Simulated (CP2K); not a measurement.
The system is CSO.

```xyz
3
Lattice="4.4638 0.0000 0.0000 -1.4332 4.2274 0.0000 -0.5424 -0.7567 4.1416" Properties=species:S:1:pos:R:3 pbc="T T T"
S     0.4029    0.5621    4.1354
O     2.1384    2.9830    1.8075
C     1.6242    2.2656    1.0286
```

The cell comes from a database or a generator and needn't be the stable form of this composition.

Program: CP2K 2026.2. Alike in all runs: task band structure; no spin polarisation; cell as given; k mesh 7 × 7 × 7.

**Question.** Order these runs on this cell by their band gap on the k mesh, lowest first.
A. level r2SCAN; potentials or basis POTENTIAL_UZH S GTH-SCAN-q6, O GTH-SCAN-q6, C GTH-SCAN-q4; TZVP-MOLOPT-SCAN-GTH basis; smearing fermi-dirac 0.01 eV; EPS_DEFAULT 1.0E-9; NGRIDS 4; points a segment of the path (NPOINTS) 6; CUTOFF of the grids 850 Ry
B. level LDA; potentials or basis GTH_POTENTIALS S GTH-PADE-q6, O GTH-PADE-q6, C GTH-PADE-q4; TZVP-MOLOPT-PBE-GTH basis; smearing fermi-dirac 0.05 eV; EPS_DEFAULT 1.0E-9; NGRIDS 5; points a segment of the path (NPOINTS) 6; CUTOFF of the grids 600 Ry
C. level TASK; potentials or basis POTENTIAL_UZH S GTH-SCAN-q6, O GTH-SCAN-q6, C GTH-SCAN-q4; TZVP-MOLOPT-SCAN-GTH basis; smearing fermi-dirac 0.01 eV; EPS_DEFAULT 1.0E-10; NGRIDS 4; points a segment of the path (NPOINTS) 10; CUTOFF of the grids 850 Ry

**Answer.** B (4.84 eV), A (5.40 eV), C (6.10 eV).

Caveats: the basis of atomic orbitals isn't converged, which shifts pressures, moduli and gaps; forces of over 1 eV/Å show positions far from the minimum, so gaps and moduli don't describe the material at rest (some runs).

A k mesh can miss the band edges.

Not every run made on this cell is shown here.

Wall time of the runs with 3 atoms in the input: LDA band structure, 31 s on one thread of AMD EPYC 7R43 (Zen 3); r2SCAN band structure, 58 s on one thread of Intel Xeon Platinum 8259CL (Skylake/Cascade Lake); TASK band structure, 70 s on one thread of Intel Xeon Platinum 8259CL (Skylake/Cascade Lake). Launch command: `OMP_NUM_THREADS=1 cp2k.psmp -i cso_bands.inp -o cso_bands.out`. The times give a sense of scale, and aren't a controlled comparison. The hosts were shared with other jobs.
